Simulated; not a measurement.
Input and command of a calculation (plane waves; scalar-relativistic PAW potentials unless the input names others):

```yaml
crystal:
  lattice:
    - [2.88712271, -1.67195534, -0.4568476664]
    - [2.88712271, 1.67195534, -0.4568476664]
    - [-2.9384931173, 0.0, 6.01715133]
  atoms:
    - { symbol: Pb, position: [0.0, 0.0, 0.25] }
    - { symbol: Pb, position: [1.0, 1.0, 0.75] }
basis:
  ecutwfc: 420
kpoints:
  mp_grid: { grid: [14, 14, 8] }
hamiltonian:
  xc: pbe
  dispersion: d3bj
  hubbard: { sites: [{ species: Pb, l: f, u_eff: 30.0 }] }
scf:
  occupations: { method: gaussian, width: 0.1 }
  max_iter: 80
output:
  forces: true
  eigenvalues: true
  stress: true
```

```bash
dft run input.yaml --threads 1 --pin off --max-ram 2560MiB --backend cpu --events-out ev --progress --plain --runs-dir out
```

What is wrong with this input?

The program refuses it, because of a U on a shell that isn't there (hamiltonian.hubbard: not typed → {"sites": [{"species": "Pb", "l": "f", "u_eff": 30.0}]}). Without that key it is accepted.

Abridged log:
```
Error: inconsistent input (hamiltonian.hubbard.sites[].l, hamiltonian.hubbard.sites[].shell): hamiltonian.hubbard: the Pb pseudopotential carries no l=3 pseudo-atomic shell — pick an l its table provides
```